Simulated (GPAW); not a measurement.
A run of GPAW 26.7.0 is set up as follows.

File run.py:

```python
from ase.io import read
from gpaw import PW
from gpaw.dft import DFT

atoms = read('BeSe.cif')

dft = DFT(atoms,
          mode=PW(800),
          xc='PBE',
          kpts={'size': (9, 9, 9), 'gamma': True},
          occupations={'name': 'fermi-dirac', 'width': 0.05},
          nbands=11,
          convergence={'density': 1e-05, 'energy': 1e-05},
          maxiter=150,
          txt='gpaw.txt')
print(f'Energy: {dft.calculate_energy():.6f} eV')
print('Forces (eV/A):')
print(dft.calculate_forces().round(4))
print('Stress (eV/A^3):', dft.calculate_stress().round(6))
dft.write_gpw_file('gs.gpw')
```

The input BeSe.cif:

```cif
data_BeSe
_cell_length_a 3.58503138
_cell_length_b 3.58503138
_cell_length_c 3.58503138
_cell_angle_alpha 60.00000000
_cell_angle_beta 60.00000000
_cell_angle_gamma 60.00000000
_space_group_name_H-M_alt 'P1'
_space_group_name_Hall 'P 1'
_space_group_IT_number 1
loop_
_space_group_symop_operation_xyz
'x,y,z'
loop_
_atom_site_label
_atom_site_type_symbol
_atom_site_symmetry_multiplicity
_atom_site_Wyckoff_symbol
_atom_site_fract_x
_atom_site_fract_y
_atom_site_fract_z
_atom_site_occupancy
Se1 Se 1 a 0.7500000000 0.7500000000 0.7500000000 1
Be1 Be 1 a 0.0000000000 0.0000000000 0.0000000000 1
```

Potentials or basis: GPAW PAW data sets (gpaw-data 1.2.1), pw.

The run is started by

```console
$ OMP_NUM_THREADS=1 python run.py
```

What does it give for the pressure?

5.9 GPa.

Estimate the band gap on the k mesh.

2.61 eV, indirect (least direct gap 4.70 eV).

Caveat: an odd mesh through Γ misses points on the zone boundary, where band edges often lie.

The PBE single point behind this (2 atoms in its input) took 15 s of wall time on one thread of Intel Xeon Platinum 8259CL (Skylake/Cascade Lake). The host was shared with other jobs.
